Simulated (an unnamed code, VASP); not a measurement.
CuAu3 in VASP and in the unnamed code

INCAR

```
PREC = Accurate ; ENCUT = 520
EDIFF = 1E-7 ; ISMEAR = -1
SIGMA = 0.05 ; LREAL = F
LASPH = T ; NELM = 100
ALGO = Normal ; ISIF = 2
LWAVE = F ; LCHARG = T
GGA = PE ; LELF = T
LVHAR = T ; NBANDS = 30
```

The input KPOINTS:

```
regular mesh
0
Gamma
  7 7 7
```

The input POSCAR:

```
CuAu3
1.0
    3.9800000000      0.0000000000      0.0000000000
    0.0000000000      3.9800000000      0.0000000000
    0.0000000000      0.0000000000      3.9800000000
Au Cu
3 1
Direct
    0.5000000000      0.5000000000      0.0000000000
    0.5000000000      0.0000000000      0.5000000000
    0.0000000000      0.5000000000      0.5000000000
    0.0000000000      0.0000000000      0.0000000000
```

Contents of input.yaml:

```yaml
crystal:
  lattice:
    - [3.98, 0.0, 0.0]
    - [0.0, 3.98, 0.0]
    - [0.0, 0.0, 3.98]
  atoms:
    - { symbol: Au, position: [0.5, 0.5, 0.0] }
    - { symbol: Au, position: [0.5, 0.0, 0.5] }
    - { symbol: Au, position: [0.0, 0.5, 0.5] }
    - { symbol: Cu, position: [0.0, 0.0, 0.0] }
hamiltonian:
  xc: pbe
  pseudopotentials: { kind: paw }
kpoints:
  mp_grid: { grid: [7, 7, 7] }
scf:
  occupations: { method: fermi_dirac, width: 0.05 }
output:
  forces: true
  stress: true
  eigenvalues: true
```

Alike in both runs: task single point; functional PBE; k mesh 7 × 7 × 7; occupations fermi-dirac, width 0.05 eV; no spin polarisation.

|  | VASP | unnamed code |
| --- | --- | --- |
| version | VASP 6.6.1 | unnamed code |
| potentials or method | VASP PAW PBE potentials, release 64 (Au, Cu) | unnamed-code PAW |
| plane-wave cutoff (eV) | 520 | 420 |
| valence electrons in the cell | 44 | 76 |

The unnamed code gave:

| Item | Value |
| --- | --- |
| gap on the k mesh at the Fermi level (eV) | none |
| pressure (GPa) | 7.8 |

Question: What did VASP give for the same quantities?

Answer: gap on the k mesh at the Fermi level (eV): none; pressure (GPa): 7.6.

A gap of «none» marks a metal or a gap that the smearing closes. The two sets of potentials don't hold the same shells in valence.

The runs have no spin-orbit coupling, so splittings on Au are missing.

Time and hardware:

- unnamed code: 1.3 s of wall time on 2 threads of an Arm Neoverse V2, started by `dft run input.yaml --threads 2 --pin off --max-ram 5120MiB --backend cpu --events-out ev --progress --plain --runs-dir out`.

Each run was timed once on a host shared with other jobs, which can slow it. A time includes anything else that the run computed. The unnamed code was a development build.
